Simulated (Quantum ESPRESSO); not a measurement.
The system is NaS.

```
CELL_PARAMETERS angstrom
0.17197 2.56260 2.78247
2.84202 -0.03148 2.98592
2.88561 2.80964 -0.07507
ATOMIC_POSITIONS crystal
Na 0.03468 0.00078 0.99623
S 0.46532 0.49922 0.50377
```

The cell comes from a database or a generator and needn't be the stable form of this composition.

| Quantity | Value |
| --- | --- |
| Program | Quantum ESPRESSO 7.5 |
| Task | relaxation of the atoms |
| Functional | BLYP |
| Dispersion | D3 |
| Potentials or basis | SG15 PBE 1.2 |
| Cutoff | 952 eV |
| Density cutoff | 3810 eV |
| k mesh | 6 × 6 × 6 |
| Occupations | fermi-dirac, width 0.2 eV |
| Spin | no spin polarisation |

At the start: volume 21.83 Å³/atom.

Problem. Where does the relaxation end?

Solution. Over 13 steps the energy falls by 21.6 meV/atom; space group P-1 (No. 2, to 0.05 Å).

The path:
```
step  energy change (eV)  largest force (eV/Å)
   1              0.0000                0.4627
   2             -0.0082                0.3990
   3             -0.0159                0.3333
   4             -0.0249                0.2432
   5             -0.0332                0.1362
   6             -0.0360                0.1160
   7             -0.0366                0.1160
   8             -0.0374                0.1116
   9             -0.0387                0.1009
  10             -0.0403                0.0814
  11             -0.0421                0.0503
  12             -0.0432                0.0120
  13             -0.0432                0.0102
```

Final structure:
```
Na S
1.0
     0.17197    2.56260    2.78247
     2.84202   -0.03148    2.98592
     2.88561    2.80964   -0.07507
Na S
1 1
Direct
  0.99964 0.00066 0.00015
  0.50036 0.49934 0.49985
```

Caveat: the k mesh is coarse; the potentials were made for another functional, which shifts forces and pressure; pairwise dispersion overbinds metals, which lowers pressure and volume.

Cost: the BLYP+D3 relaxation behind this (2 atoms in its input) needed 6.7 min (wall time) on one thread of Intel Xeon Platinum 8488C (Sapphire Rapids). Command: `OMP_NUM_THREADS=1 pw.x -in pw.in > pw.out`. The host was shared, so the time is rough.
